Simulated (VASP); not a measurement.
# InAs (P6_3mc) in VASP: notebook

One crystal, InAs, is run at these levels: PBE, PBE+D3, PBE+D3(BJ); tasks: single point, relaxation of cell and atoms.

Everything below comes from runs of VASP 6.6.1. Logs are shortened: lines on timing, memory, paths and dates and some standing lists are left out, and cuts for length are marked.

## Step 1: The crystal as given

The structure is hexagonal, space group P6_3mc (No. 186). The conventional cell has a = 4.311 Å, b = 4.311 Å, c = 7.089 Å, α = 90.00°, β = 90.00°, γ = 120.00°. In (site symmetry 3m) is surrounded by 4 As at 2.64 to 2.65 Å. Around As (site symmetry 3m) lie 4 In at 2.64 to 2.65 Å.

Measurements of this composition are mostly on another form, of space group No. 216.

## Step 2: Single point, PBE

INCAR

```
PREC     = Accurate       # precision mode
ENCUT    = 520            # plane-wave cutoff, eV
EDIFF    = 1E-7           # SCF threshold, eV
ISMEAR   = 0              # smearing method
SIGMA    = 0.018000000000000002 # smearing width, eV
LREAL    = F              # projectors in reciprocal space
LASPH    = T              # aspherical terms in the spheres
NELM     = 60             # most SCF steps
ALGO     = Normal         # electronic algorithm
ISIF     = 2              # what is computed and relaxed
LWAVE    = F              # write WAVECAR
LCHARG   = F              # write CHGCAR
GGA      = PE             # functional
NBANDS   = 26             # bands
```

KPOINTS

```
Automatic mesh
0
Gamma
  7 7 4
```

POSCAR

```
InAs
1.0
    4.3113997005      0.0000000000      0.0000000000
   -2.1556998503      3.7337816665      0.0000000000
    0.0000000000      0.0000000000      7.0887855800
In As
2 2
Direct
    0.3333333333      0.6666666667      0.0005881400
    0.6666666667      0.3333333333      0.5005881400
    0.3333333333      0.6666666667      0.3749118600
    0.6666666667      0.3333333333      0.8749118600
```

Potentials or basis: VASP PAW PBE potentials, release 64 (In_d, As).

Command:

```sh
cat potpaw_PBE.64/In_d/POTCAR potpaw_PBE.64/As/POTCAR > POTCAR
mpirun -np 1 vasp_std > vasp.out
```

OUTCAR:

```text
PREC = Accurate
   ENCUT = 520
   EDIFF = 1E-7
   ISMEAR = 0
   LREAL = F
   LASPH = T
   NELM = 60
   ISIF = 2
   GGA = PE

 ion  position               nearest neighbor table
   1  0.333  0.667  0.001-   4 2.64   4 2.64   4 2.64   3 2.65
   2  0.667  0.333  0.501-   3 2.64   3 2.64   3 2.64   4 2.65
   3  0.333  0.667  0.375-   2 2.64   2 2.64   2 2.64   1 2.65
   4  0.667  0.333  0.875-   1 2.64   1 2.64   1 2.64   2 2.65

  LATTYP: Found a hexagonal cell.
 ALAT       =     4.3113997005
 C/A-ratio  =     1.6441958697

  Lattice vectors:

 A1 = (   4.3113997005,   0.0000000000,   0.0000000000)
 A2 = (  -2.1556998503,   3.7337816665,   0.0000000000)
 A3 = (   0.0000000000,   0.0000000000,   7.0887855800)

Analysis of symmetry for initial positions (statically):
=====================================================================
 Subroutine PRICEL returns:
 Original cell was already a primitive cell.

 Routine SETGRP: Setting up the symmetry group for a
 hexagonal supercell.

 Subroutine GETGRP returns: Found 12 space group operations
 (whereof  6 operations were pure point group operations)
 out of a pool of 24 trial point group operations.

The static configuration has the point symmetry C_3v.
 The point group associated with its full space group is C_6v.

Analysis of symmetry for dynamics (positions and initial velocities):
=====================================================================
 Subroutine PRICEL returns:
 Original cell was already a primitive cell.

 Routine SETGRP: Setting up the symmetry group for a
 hexagonal supercell.

 Subroutine GETGRP returns: Found 12 space group operations
 (whereof  6 operations were pure point group operations)
 out of a pool of 24 trial point group operations.

The dynamic configuration has the point symmetry C_3v.
 The point group associated with its full space group is C_6v.

 Subroutine INISYM returns: Found 12 space group operations
 (whereof  6 operations are pure point group operations),
 and found     1 'primitive' translations

----------------------------------------------------------------------------------------

                                     Primitive cell

  volume of cell :     114.1140

  direct lattice vectors                    reciprocal lattice vectors
     4.311399700  0.000000000  0.000000000     0.231943236  0.133912490  0.000000000
    -2.155699850  3.733781667  0.000000000     0.000000000  0.267824980  0.000000000
     0.000000000  0.000000000  7.088785580     0.000000000  0.000000000  0.141067887

  length of vectors
     4.311399700  4.311399701  7.088785580     0.267824980  0.267824980  0.141067887

  position of ions in fractional coordinates (direct lattice)
     0.333333333  0.666666667  0.000588140
     0.666666667  0.333333333  0.500588140
     0.333333333  0.666666667  0.374911860
     0.666666667  0.333333333  0.874911860

  ion indices of the primitive-cell ions
   primitive index   ion index
                 1           1
                 2           2
                 3           3
                 4           4

----------------------------------------------------------------------------------------

 KPOINTS: Automatic mesh

Automatic generation of k-mesh.
 Grid dimensions read from file:
 generate k-points for:    7    7    4

 Generating k-lattice:

  Cartesian coordinates                     Fractional coordinates (reciprocal lattice)
     0.033134748  0.019130356  0.000000000     0.142857143 -0.000000000  0.000000000
     0.000000000  0.038260711  0.000000000     0.000000000  0.142857143  0.000000000
     0.000000000  0.000000000  0.035266972     0.000000000  0.000000000  0.250000000

  Length of vectors
     0.038260711  0.038260711  0.035266972

  Shift w.r.t. Gamma in fractional coordinates (k-lattice)
     0.000000000  0.000000000  0.000000000

 Subroutine IBZKPT returns following result:
 ===========================================

 Found     24 irreducible k-points:

 Following reciprocal coordinates:
            Coordinates               Weight
  0.000000  0.000000  0.000000      1.000000
  0.142857 -0.000000  0.000000      6.000000
  0.285714 -0.000000  0.000000      6.000000
  0.428571  0.000000  0.000000      6.000000
  0.142857  0.142857  0.000000      6.000000
  0.285714  0.142857  0.000000     12.000000
[... 16 lines left out ...]
  0.428571  0.142857  0.500000      6.000000
  0.285714  0.285714  0.500000      6.000000
   k-points           NKPTS =     24   k-points in BZ     NKDIM =     24   number of bands    NBANDS=     26
   number of dos      NEDOS =    301   number of ions     NIONS =      4
   total plane-waves  NPLWV =  55296
   dimension x,y,z NGX =    32 NGY =   32 NGZ =   54
   dimension x,y,z NGXF=    64 NGYF=   64 NGZF=  108
   ions per type =               2   2
   NGX,Y,Z   is equivalent  to a cutoff of  12.34, 12.34, 12.66 a.u.
   NGXF,Y,Z  is equivalent  to a cutoff of  24.68, 24.68, 25.33 a.u.
 SYSTEM =  unknown system
   PREC   = accura    normal or accurate (medium, high low for compatibility)
   ISTART =      0    job   : 0-new  1-cont  2-samecut
   ICHARG =      2    charge: 1-file 2-atom 10-const
   ISPIN  =      1    spin polarized calculation?
   LNONCOLLINEAR =      F non collinear calculations
   LSORBIT =      F    spin-orbit coupling
   LASPH  =      T    aspherical Exc in radial PAW
   ENCUT  =  520.0 eV  38.22 Ry    6.18 a.u.   8.02  8.02 13.18*2*pi/ulx,y,z
   NELM   =     60;   NELMIN=  2; NELMDL= -5     # of ELM steps
   EDIFF  = 0.1E-06   stopping-criterion for ELM
   LREAL  =      F    real-space projection
   EDIFFG = 0.1E-05   stopping-criterion for IOM
   NSW    =      0    number of steps for IOM
   IBRION =     -1    ionic relax: 0-MD 1-quasi-New 2-CG
   NFREE  =      0    steps in history (QN), initial steepest desc. (CG)
   ISIF   =      2    stress and relaxation
   ISYM   =      2    0-nonsym 1-usesym 2-fastsym
   POTIM  = 0.5000    time-step for ionic-motion
   TEBEG  =    0.0;   TEEND  =   0.0 temperature during run
   PSTRESS=    0.0 pullay stress
   NELECT =      36.0000    total number of electrons
   NUPDOWN=      -1.0000    fix difference up-down
   EMIN   =  10.00;   EMAX   =-10.00  energy-range for DOS
   EFERMI =   0.00;   METHOD = LEGACY
   ISMEAR =     0;   SIGMA  =   0.02  broadening in eV -4-tet -1-fermi 0-gaus
   EFERMI_NEDOS =   21; number of points for ismear=-14 and -15
   IALGO  =     38    algorithm
   IMIX   =      4    mixing-type and parameters
     AMIX     =   0.40;   BMIX     =  1.00
     AMIX_MAG =   1.60;   BMIX_MAG =  1.00
  volume/ion in A,a.u.               =      28.53       192.52
  Fermi-wavevector in a.u.,A,eV,Ry     =   1.114455  2.106015 16.898580  1.242011
  Thomas-Fermi vector in A             =   2.251050
   LORBIT       =      0    0 simple, 1 ext, 2 COOP (PROOUT), +10 PAW based schemes
   GGA     = PE    functional components
   LHFCALC =     F    Hartree Fock is set to
   AEXX    =    0.0000 exact exchange contribution
   IVDW    =     0    specifies the selected vdW correction
   LEPSILON=     F    determine dielectric tensor
   LRPA    =     F    only Hartree local field effects (RPA)
 non-spin polarized calculation
 Gauss-broadening in eV      SIGMA  =   0.02
  energy-cutoff  :      520.00
  volume of cell :      114.11
 maximum number of plane-waves:      3091
   NGX = 17   NGY = 17   NGZ = 27

 number of electron      36.0000008 magnetization

 Free energy of the ion-electron system (eV)
  ---------------------------------------------------
  ext. energy  EPLUGINS =         0.00000000
  ---------------------------------------------------
  free energy    TOTEN  =       -15.37075327 eV

  energy without entropy =      -15.37064965  energy(sigma->0) =      -15.37070146

 E-fermi :   4.2453     XC(G=0):  -8.9481

 val. band max:        4.2452556242   @ k =   0.0000   0.0000   0.0000
 cond. band min:       4.2452556536   @ k =   0.0000   0.0000   0.0000
 fundamental gap:      0.0000000294
 Fermi energy:         4.2452556390

 k-point     1 :       0.0000    0.0000    0.0000
  band No.  band energies     occupation
      1     -10.2476      2.00000
      2     -10.1394      2.00000
      3     -10.1354      2.00000
      4     -10.1354      2.00000
      5     -10.1177      2.00000
      6     -10.1177      2.00000
[... 18 lines left out ...]
     25       9.5126      0.00000
     26      11.3852      0.00000

 k-point     2 :       0.1429   -0.0000    0.0000
  band No.  band energies     occupation
      1     -10.2580      2.00000
      2     -10.1588      2.00000
      3     -10.1327      2.00000
      4     -10.1287      2.00000
      5     -10.1091      2.00000
      6     -10.1089      2.00000
[... 18 lines left out ...]
     25      10.1252      0.00000
     26      10.6952      0.00000

 k-point     3 :       0.2857   -0.0000    0.0000
  band No.  band energies     occupation
      1     -10.2802      2.00000
      2     -10.2081      2.00000
      3     -10.1200      2.00000
      4     -10.1164      2.00000
      5     -10.0907      2.00000
      6     -10.0893      2.00000
[... 18 lines left out ...]
     25      10.7364      0.00000
     26      10.9166      0.00000

 k-point     4 :       0.4286    0.0000    0.0000
  band No.  band energies     occupation
      1     -10.2957      2.00000
      2     -10.2467      2.00000
      3     -10.1113      2.00000
      4     -10.1098      2.00000
      5     -10.0774      2.00000
      6     -10.0736      2.00000
[... 18 lines left out ...]
     25      11.3598      0.00000
     26      12.4419      0.00000
[... 496 lines left out ...]
      1     -10.2612      2.00000
      2     -10.2612      2.00000
      3     -10.1018      2.00000
      4     -10.1018      2.00000
      5     -10.0940      2.00000
      6     -10.0940      2.00000
[... 18 lines left out ...]
     25      10.5500      0.00000
     26      10.5500      0.00000

 k-point    23 :       0.4286    0.1429    0.5000
  band No.  band energies     occupation
      1     -10.2726      2.00000
      2     -10.2726      2.00000
      3     -10.0964      2.00000
      4     -10.0964      2.00000
      5     -10.0920      2.00000
      6     -10.0920      2.00000
[... 18 lines left out ...]
     25      11.6709      0.00000
     26      11.6709      0.00000

 k-point    24 :       0.2857    0.2857    0.5000
  band No.  band energies     occupation
      1     -10.2707      2.00000
      2     -10.2707      2.00000
      3     -10.0964      2.00000
      4     -10.0964      2.00000
      5     -10.0915      2.00000
      6     -10.0915      2.00000
[... 18 lines left out ...]
     25      10.7002      0.00000
     26      10.7002      0.00000

------------------------ aborting loop because EDIFF is reached ----------------------------------------

  FORCE on cell =-STRESS in cart. coord.  units (eV):
  Direction    XX          YY          ZZ          XY          YZ          ZX
  --------------------------------------------------------------------------------------
  -------------------------------------------------------------------------------------
  Total        1.4535999      1.4535999      1.4042004     -0.0000000     -0.0000000      0.0000000
  in kB       20.4087500     20.4087500     19.7151747     -0.0000000     -0.0000000      0.0000000
  external PRESSURE =      20.1775582 kB  Pullay stress =       0.0000000 kB

 VOLUME and BASIS-vectors are now :
 -----------------------------------------------------------------------------
  energy-cutoff  :      520.00
  volume of cell :      114.11
      direct lattice vectors                 reciprocal lattice vectors
     4.311399700  0.000000000  0.000000000     0.231943236  0.133912490  0.000000000
    -2.155699850  3.733781667  0.000000000     0.000000000  0.267824980  0.000000000
     0.000000000  0.000000000  7.088785580     0.000000000  0.000000000  0.141067887

 POSITION                                       TOTAL-FORCE (eV/Angst)
 -----------------------------------------------------------------------------------
     -0.00000      2.48919      0.00417         0.000000     -0.000000      0.010272
      2.15570      1.24459      3.54856        -0.000000      0.000000      0.010272
     -0.00000      2.48919      2.65767        -0.000000      0.000000     -0.010272
      2.15570      1.24459      6.20206        -0.000000      0.000000     -0.010272
 -----------------------------------------------------------------------------------
    total drift:                               -0.000000      0.000000      0.000532

  FREE ENERGIE OF THE ION-ELECTRON SYSTEM (eV)
  ---------------------------------------------------
  free  energy   TOTEN  =       -15.3707532748 eV

  energy  without entropy=      -15.3706496482  energy(sigma->0) =      -15.37070146
```

It took 95 s on 1 thread of Intel Xeon Platinum 8259CL at 2.50GHz (Skylake/Cascade Lake), shared host; peak memory 0.25 GiB.

Results:

```
Free energy            : -15.3708 eV
Pressure               : 2.0 GPa
Largest force          : 0.010 eV/Å
Band gap on the k mesh : none (metal or under the smearing width)
```

Forces in eV/Å, atoms in the order of the input:
```
In   0.000  0.000  0.010
In   0.000  0.000  0.010
As   0.000  0.000 -0.010
As   0.000  0.000 -0.010
```

Levels at points of the mesh, in eV from the Fermi level:
```csv
k point,band 15,band 16,band 17,band 18,band 19,band 20,band 21,band 22
"(0.00, 0.00, 0.00)",-1.01,-0.35,-0.09,0.00,0.00,0.67,3.74,3.74
"(0.00, 0.00, 0.50)",-0.56,-0.56,-0.56,-0.56,1.21,1.21,4.37,4.37
```

Caveat: this crystal is a semiconductor, whose small gap the functional closes, so the metal is an error of the method.

## Step 3: Single point, PBE

INCAR

```
SYSTEM = InAs
ALGO     = Normal         ! electronic algorithm
EDIFF    = 1E-6           ! SCF threshold, eV
ENCUT    = 520            ! plane-wave cutoff, eV
GGA      = PE             ! functional
ISIF     = 2              ! what is computed and relaxed
ISMEAR   = 0              ! smearing method
LASPH    = .TRUE.         ! aspherical terms in the spheres
LCHARG   = .FALSE.        ! write CHGCAR
LREAL    = .FALSE.        ! projectors in reciprocal space
LWAVE    = .FALSE.        ! write WAVECAR
NBANDS   = 26             ! bands
NELM     = 60             ! most SCF steps
PREC     = Accurate       ! precision mode
SIGMA    = 0.028000000000000004 ! smearing width, eV
```

KPOINTS

```
k-points
0
G
  7 7 4
  0 0 0
```

POSCAR is that of step 2.

Potentials or basis: VASP PAW PBE potentials, release 64 (In_d, As).

Command:

```sh
cat potpaw_PBE.64/In_d/POTCAR potpaw_PBE.64/As/POTCAR > POTCAR
mpirun -np 1 vasp_std > vasp.out
```

Run time: 45 s. Hardware: 1 thread of Intel Xeon Platinum 8488C (Sapphire Rapids), shared host; peak memory 0.25 GiB.

It converged, with:

```
Free energy            : -15.3708 eV
Pressure               : 2.0 GPa
Largest force          : 0.010 eV/Å
Band gap on the k mesh : none (metal or under the smearing width)
```

Forces in eV/Å, atoms in the order of the input:
```
In   0.000  0.000  0.010
In   0.000  0.000  0.010
As   0.000  0.000 -0.010
As   0.000  0.000 -0.010
```

Levels at points of the mesh, in eV from the Fermi level:
```
           k point  band 14  band 15  band 16  band 17  band 18  band 19  band 20  band 21  band 22  band 23
(0.00, 0.00, 0.00)    -1.01    -1.01    -0.35    -0.09     0.00     0.00     0.67     3.74     3.74     4.03
(0.00, 0.00, 0.50)    -3.72    -0.56    -0.56    -0.56    -0.56     1.21     1.21     4.37     4.37     4.37
```

Caveat: this crystal is a semiconductor, whose small gap the functional closes, so the metal is an error of the method.

(Part 1 of 2 ends here.)
